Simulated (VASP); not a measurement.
# SnS2 (Berndtite-2T): band structure with TB-mBJ

The system is SnS2 (Berndtite-2T).

```
Sn S
1.0
     3.63900    0.00000    0.00000
    -1.81950    3.15147    0.00000
     0.00000    0.00000    5.86800
Sn S
1 2
Direct
  0.00000 0.00000 0.00000
  0.66667 0.33333 0.75000
  0.33333 0.66667 0.25000
```

```
Program                : VASP 6.6.1
Task                   : band structure
Functional             : TB-mBJ
Potentials or basis    : VASP PAW PBE potentials, release 64 (Sn_d, S)
Cutoff                 : 520 eV
k mesh                 : 5 × 5 × 3
Occupations            : fermi-dirac, width 0.05 eV
Spin                   : spin-orbit coupling, no magnetisation
Further INCAR settings : ALGO = Normal; EDIFF = 1e-06
```

* Valence electrons inside the program's atomic spheres: Sn 11.95; S 3.94

Wall time 9.1 min on 1 thread of Intel(R) Xeon(R) 6975P-C (Granite Rapids), with other jobs on the host, peak memory 0.4 GiB.

Caveat: the k mesh is coarse (spacing up to 0.40 Å⁻¹), so the values aren't converged.
